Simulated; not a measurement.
Crystal: LaSe.

```xyz
2
Lattice="0.0000 3.0300 3.0300 3.0300 0.0000 3.0300 3.0300 3.0300 0.0000" Properties=species:S:1:pos:R:3 pbc="T T T"
La    0.0000    0.0000    0.0000
Se    3.0300    3.0300    3.0300
```

Base run:

- Program: an electronic-structure code
- Functional: PBE
- Potentials or basis: built-in PAW
- Cutoff: 420 eV (not typed: the program's choice for these potentials)
- k mesh: 8 × 8 × 8
- Occupations: gaussian, width 0.011 eV
- Spin: no spin polarisation

Its results: band gap on the k mesh none (metal or under the smearing width); pressure 1.7 GPa.

Task: After a change of settings the same cell gave: band gap on the k mesh none (metal or under the smearing width); pressure 3.0 GPa. Which change was it?
A. functional from PBE to LDA; occupations from gaussian, width 0.011 eV to fermi-dirac, width 0.05 eV
B. functional from PBE to PBEsol; occupations from gaussian, width 0.011 eV to fermi-dirac, width 0.05 eV
C. occupations from gaussian, width 0.011 eV to fermi-dirac, width 0.05 eV
D. functional from PBE to revPBE; occupations from gaussian, width 0.011 eV to fermi-dirac, width 0.05 eV

Result: D.

Caveats: spin-orbit coupling is left out, which moves the levels of the heavy elements (some runs); the PAW data sets come from PBE, with cores solved anew for the run's functional, which leaves a small shift of forces and pressure (some runs).

Timing: 6 timed runs behind this (inputs of 2 atoms) took 0.57 to 1.6 s of wall time each (median 1.3 s), on 2 threads of Intel Xeon 6975P-C (Granite Rapids). Of these: PBE single point, 0.57 s; PBE band structure, 1.2 s; revPBE band structure, 1.2 s; PBEsol band structure, 1.3 s; LDA band structure, 1.6 s. This isn't a like-for-like benchmark. The hosts were shared with other jobs. The program was a development build.
